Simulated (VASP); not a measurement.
# Sr3SnO (Pm-3m) in VASP: settings compared, part 2 of 2

VASP 6.6.1. The steps go on from the part before.

### Step 3. Relaxation of cell and atoms, PBE+TS

Contents of INCAR:

```
PREC = Accurate
ENCUT = 600
EDIFF = 1E-6
ISMEAR = -1
SIGMA = 0.05
LREAL = F
LASPH = T
NELM = 60
ALGO = Normal
ISIF = 3
LWAVE = F
LCHARG = F
GGA = PE
IVDW = 2
IBRION = 2
NSW = 40
EDIFFG = -0.005
```

Contents of KPOINTS:

```
Automatic mesh
0
Gamma
  5 5 5
```

Contents of POSCAR:

```
Sr3SnO
1.0
    5.1200000000      0.0000000000      0.0000000000
    0.0000000000      5.1200000000      0.0000000000
    0.0000000000      0.0000000000      5.1200000000
Sn Sr O
1 3 1
Direct
    0.0000000000      0.0000000000      0.0000000000
    0.5000000000      0.5000000000      0.0000000000
    0.5000000000      0.0000000000      0.5000000000
    0.0000000000      0.5000000000      0.5000000000
    0.5000000000      0.5000000000      0.5000000000
```

Potentials or basis: VASP PAW PBE potentials, release 64 (Sn_d, Sr_sv, O).

Command:

```console
$ cat potpaw_PBE.64/Sn_d/POTCAR potpaw_PBE.64/Sr_sv/POTCAR potpaw_PBE.64/O/POTCAR > POTCAR
$ mpirun -np 1 vasp_std > vasp.out
```

OUTCAR:

```text
PREC = Accurate
   ENCUT = 600
   EDIFF = 1E-6
   ISMEAR = -1
   LREAL = F
   LASPH = T
   NELM = 60
   ISIF = 3
   GGA = PE
   IVDW = 2
   IBRION = 2
   NSW = 40
   EDIFFG = -0.005
  IVDW =   2

 ion  position               nearest neighbor table
   1  0.000  0.000  0.000-   2 3.62   3 3.62   4 3.62   3 3.62   4 3.62   2 3.62   4 3.62   4 3.62
                             2 3.62   3 3.62   3 3.62   2 3.62
   2  0.500  0.500  0.000-   5 2.56   5 2.56   4 3.62   1 3.62   3 3.62   4 3.62   3 3.62   1 3.62
                             3 3.62   3 3.62   1 3.62   4 3.62   4 3.62   1 3.62
   3  0.500  0.000  0.500-   5 2.56   5 2.56   4 3.62   1 3.62   1 3.62   2 3.62   2 3.62   4 3.62
                             2 3.62   2 3.62   1 3.62   4 3.62   1 3.62   4 3.62
   4  0.000  0.500  0.500-   5 2.56   5 2.56   3 3.62   1 3.62   1 3.62   2 3.62   1 3.62   3 3.62
                             1 3.62   2 3.62   3 3.62   2 3.62   2 3.62   3 3.62
   5  0.500  0.500  0.500-   2 2.56   3 2.56   4 2.56   2 2.56   3 2.56   4 2.56

  LATTYP: Found a simple cubic cell.
 ALAT       =     5.1200000000

  Lattice vectors:

 A1 = (   5.1200000000,   0.0000000000,   0.0000000000)
 A2 = (   0.0000000000,   5.1200000000,   0.0000000000)
 A3 = (   0.0000000000,   0.0000000000,   5.1200000000)

Analysis of symmetry for initial positions (statically):
=====================================================================
 Subroutine PRICEL returns:
 Original cell was already a primitive cell.

[... 152 lines left out ...]

 number of electron      49.9999987 magnetization

 Free energy of the ion-electron system (eV)
  ---------------------------------------------------
  ext. energy  EPLUGINS =         0.00000000
  ---------------------------------------------------
  free energy    TOTEN  =       -21.22740066 eV

  energy without entropy =      -21.22479998  energy(sigma->0) =      -21.22610032

------------------------ aborting loop because EDIFF is reached ----------------------------------------

  Tkatchenko/Scheffler method for vdW energy calculation

  Number of pair interactions contributing to vdW energy:   58586
[... 81 lines left out ...]
--------------------------------------- Ionic step        3  -------------------------------------------

 number of electron      50.0000015 magnetization

 Free energy of the ion-electron system (eV)
  ---------------------------------------------------
  ext. energy  EPLUGINS =         0.00000000
  ---------------------------------------------------
  free energy    TOTEN  =       -20.91945617 eV

  energy without entropy =      -20.91701188  energy(sigma->0) =      -20.91823403

 E-fermi :   5.0403     XC(G=0):  -9.7350

 val. band max:        4.7634008857   @ k =   0.0000   0.0000   0.0000
 cond. band min:       5.1259721909   @ k =   0.2000   0.0000   0.0000
 fundamental gap:      0.3625713052
 Fermi energy:         5.0402900505

 k-point     1 :       0.0000    0.0000    0.0000
  band No.  band energies     occupation
      1     -30.7472      2.00000
      2     -30.5612      2.00000
      3     -30.5612      2.00000
      4     -15.4199      2.00000
      5     -15.4199      2.00000
      6     -15.4199      2.00000
[... 319 lines left out ...]
     29       7.7674      0.00000
     30       7.7674      0.00000

------------------------ aborting loop because EDIFF is reached ----------------------------------------

  Hirshfeld charges:
            ion         q(e)
   ------------------------------
      1     Sn      -0.15897528
      2     Sr       0.19568616
      3     Sr       0.19568616
      4     Sr       0.19568616
      5     O       -0.42808320
[... 34 lines left out ...]
  FREE ENERGIE OF THE ION-ELECTRON SYSTEM (eV)
  ---------------------------------------------------
  free  energy   TOTEN  =       -24.6951009097 eV

  energy  without entropy=      -24.6926566167  energy(sigma->0) =      -24.69387876

 reached required accuracy - stopping structural energy minimisation
```

Run time: 65 s. Hardware: 1 thread of Intel Xeon 6975P-C (Granite Rapids), shared host; peak memory 0.3 GiB.

Results:

- Free energy: -24.6951 eV
- Relaxed volume: 24.51 Å³/atom
- Relaxed cell: a = 4.967 Å, b = 4.967 Å, c = 4.967 Å, α = 90.00°, β = 90.00°, γ = 90.00°
- Space group after relaxing (to 0.05 Å): Pm-3m (No. 221)
- Energy gained by relaxing: 32.1 meV/atom
- Ionic steps: 3
- Pressure after relaxing: 0.0 GPa
- Band gap on the k mesh: none (metal or under the smearing width)
- Hirshfeld charges: Sn -0.16; Sr +0.20; O -0.43 e
- Dispersion energy per atom: -0.755 eV

The path:
| step | energy change (eV) | largest force (eV/Å) | pressure (GPa) | volume (Å³) |
| --- | --- | --- | --- | --- |
| 1 | 0.0000 | 0.0000 | -3.75 | 134.22 |
| 2 | -0.1604 | 0.0000 | 0.08 | 122.39 |
| 3 | -0.1603 | 0.0000 | 0.02 | 122.54 |

Final structure:
```cif
data_structure
_symmetry_space_group_name_H-M 'P 1'
_symmetry_Int_Tables_number 1
_cell_length_a 4.9670
_cell_length_b 4.9670
_cell_length_c 4.9670
_cell_angle_alpha 90.000
_cell_angle_beta 90.000
_cell_angle_gamma 90.000
_cell_volume 122.54
loop_
_atom_site_label
_atom_site_type_symbol
_atom_site_fract_x
_atom_site_fract_y
_atom_site_fract_z
_atom_site_occupancy
Sn1 Sn 0.00000 0.00000 0.00000 1
Sr1 Sr 0.50000 0.50000 0.00000 1
Sr2 Sr 0.50000 0.00000 0.50000 1
Sr3 Sr 0.00000 0.50000 0.50000 1
O1 O 0.50000 0.50000 0.50000 1
```

Caveat: atom-pairwise D2, TS and ULG terms overbind metals; pairwise dispersion overbinds metals, which lowers pressure and volume.

### Step 4. Relaxation of cell and atoms, PBEsol+D3

Contents of INCAR:

```
SYSTEM = Sr3SnO
ALGO     = Normal         ! electronic algorithm
EDIFF    = 1E-7           ! SCF threshold, eV
EDIFFG   = -0.01          ! ionic threshold
ENCUT    = 600            ! plane-wave cutoff, eV
GGA      = PS             ! functional
IBRION   = 2              ! ionic algorithm
ISIF     = 3              ! what is computed and relaxed
ISMEAR   = -1             ! smearing method
IVDW     = 11             ! dispersion correction
LASPH    = .True.         ! aspherical terms in the spheres
LCHARG   = .False.        ! write CHGCAR
LREAL    = .False.        ! projectors in reciprocal space
LWAVE    = .False.        ! write WAVECAR
NELM     = 80             ! most SCF steps
NSW      = 40             ! ionic steps
PREC     = Accurate       ! precision mode
SIGMA    = 0.05           ! smearing width, eV
```

Contents of KPOINTS:

```
k-points
0
Gamma
  5 5 5
  0 0 0
```

POSCAR is that of step 3.

Command:

```console
$ cat potpaw_PBE.64/Sn_d/POTCAR potpaw_PBE.64/Sr_sv/POTCAR potpaw_PBE.64/O/POTCAR > POTCAR
$ mpirun -np 1 vasp_std > vasp.out
```

Run time: 72 s. Hardware: 1 thread of Intel Xeon 6975P-C (Granite Rapids), shared host; peak memory 0.3 GiB.

It converged, with:

* Free energy: -23.6422 eV
* Relaxed volume: 25.89 Å³/atom
* Relaxed cell: a = 5.058 Å, b = 5.058 Å, c = 5.058 Å, α = 90.00°, β = 90.00°, γ = 90.00°
* Space group after relaxing (to 0.05 Å): Pm-3m (No. 221)
* Energy gained by relaxing: 5.3 meV/atom
* Ionic steps: 3
* Pressure after relaxing: 0.0 GPa
* Band gap on the k mesh: none (metal or under the smearing width)
* Dispersion energy per atom: -0.167 eV

The path:
```csv
step,energy change (eV),largest force (eV/Å),pressure (GPa),volume (Å³)
1,0.0000,0.0000,-1.70,134.22
2,-0.0257,0.0000,0.27,128.76
3,-0.0263,0.0000,0.00,129.43
```

Final structure:
```
Sn Sr O
1.0
     5.05842    0.00000    0.00000
     0.00000    5.05842    0.00000
     0.00000    0.00000    5.05842
Sn Sr O
1 3 1
Cartesian
  0.0000 0.0000 0.0000
  2.5292 2.5292 0.0000
  2.5292 0.0000 2.5292
  0.0000 2.5292 2.5292
  2.5292 2.5292 2.5292
```

Levels at points of the mesh, in eV from the Fermi level:
| k point | band 23 | band 24 | band 25 | band 26 | band 27 | band 28 |
| --- | --- | --- | --- | --- | --- | --- |
| (0.00, 0.00, 0.00) | -0.25 | -0.25 | 0.12 | 0.12 | 0.12 | 0.48 |

Caveat: the PAW data sets were made with another functional, which shifts forces and pressure a little; pairwise dispersion overbinds metals, which lowers pressure and volume.

### Step 5. Relaxation of cell and atoms, PBEsol+D3(BJ)

Contents of INCAR:

```
PREC = Accurate
ENCUT = 600
EDIFF = 1E-6
ISMEAR = -1
SIGMA = 0.05
LREAL = False
LASPH = True
NELM = 60
ALGO = Normal
ISIF = 3
LWAVE = False
LCHARG = False
GGA = PS
IVDW = 12
IBRION = 2
NSW = 60
EDIFFG = -0.02
```

Contents of KPOINTS:

```
regular mesh
0
Gamma
  5 5 5
```

POSCAR is that of step 4.

Command:

```console
$ cat potpaw_PBE.64/Sn_d/POTCAR potpaw_PBE.64/Sr_sv/POTCAR potpaw_PBE.64/O/POTCAR > POTCAR
$ mpirun -np 1 vasp_std > vasp.out
```

Run time: 62 s. Hardware: 1 thread of Intel Xeon 6975P-C (Granite Rapids), shared host; peak memory 0.3 GiB.

It converged, with:

- Free energy: -24.4585 eV
- Relaxed volume: 25.44 Å³/atom
- Relaxed cell: a = 5.029 Å, b = 5.029 Å, c = 5.029 Å, α = 90.00°, β = 90.00°, γ = 90.00°
- Space group after relaxing (to 0.05 Å): Pm-3m (No. 221)
- Energy gained by relaxing: 11.9 meV/atom
- Ionic steps: 3
- Pressure after relaxing: 0.0 GPa
- Band gap on the k mesh: none (metal or under the smearing width)
- Dispersion energy per atom: -0.335 eV

The path:
| step | energy change (eV) | largest force (eV/Å) | pressure (GPa) | volume (Å³) |
| --- | --- | --- | --- | --- |
| 1 | 0.0000 | 0.0000 | -2.58 | 134.22 |
| 2 | -0.0575 | 0.0000 | 0.52 | 126.00 |
| 3 | -0.0594 | 0.0000 | 0.00 | 127.18 |

Final structure:
```yaml
crystal:
  lattice:
    - [5.02895, 0.00000, 0.00000]
    - [0.00000, 5.02895, 0.00000]
    - [0.00000, 0.00000, 5.02895]
  atoms:
    - { symbol: Sn, position: [0.00000, 0.00000, 0.00000] }
    - { symbol: Sr, position: [0.50000, 0.50000, 0.00000] }
    - { symbol: Sr, position: [0.50000, 0.00000, 0.50000] }
    - { symbol: Sr, position: [0.00000, 0.50000, 0.50000] }
    - { symbol: O, position: [0.50000, 0.50000, 0.50000] }
```

Levels at points of the mesh, in eV from the Fermi level:
| k point | band 23 | band 24 | band 25 | band 26 | band 27 | band 28 |
| --- | --- | --- | --- | --- | --- | --- |
| (0.00, 0.00, 0.00) | -0.26 | -0.26 | 0.14 | 0.14 | 0.14 | 0.46 |

Caveat: the PAW data sets were made with another functional, which shifts forces and pressure a little; pairwise dispersion overbinds metals, which lowers pressure and volume.

### Step 6. For comparison

An earlier run on the cell as given: functional PBE; potentials or basis VASP PAW PBE potentials, release 64 (Sn_d, Sr_sv, O); cutoff 520 eV; k mesh 5 × 5 × 5; occupations fermi-dirac, width 0.05 eV; no spin polarisation.

* Pressure: 1.6 GPa
* Band gap on the k mesh: none (metal or under the smearing width)

### Step 7. Overview

| task | level | cell | cutoff (eV) | gap on the mesh (eV) | pressure (GPa) | relaxed volume (Å³/atom) |
| --- | --- | --- | --- | --- | --- | --- |
| relaxation of cell and atoms | PBE+rVV10 | relaxed | 600 | none | 0.0 | 27.32 |
| relaxation of cell and atoms | PBE+TS | relaxed | 600 | none | 0.0 | 24.51 |
| relaxation of cell and atoms | PBEsol+D3 | relaxed | 600 | none | 0.0 | 25.89 |
| relaxation of cell and atoms | PBEsol+D3(BJ) | relaxed | 600 | none | 0.0 | 25.44 |
| single point | PBE | as given | 520 | none | 1.6 | - |

Alike in all rows: potentials or basis VASP PAW PBE potentials, release 64 (Sn_d, Sr_sv, O); no spin polarisation; k mesh 5 × 5 × 5; smearing fermi-dirac 0.05 eV.

Caveats: pairwise dispersion overbinds metals, which lowers pressure and volume (some runs); the PAW data sets were made with another functional, which shifts forces and pressure a little (some runs); atom-pairwise D2, TS and ULG terms overbind metals (some runs).

Total energies depend on the potentials used, so only differences within one code and one set of settings carry meaning.
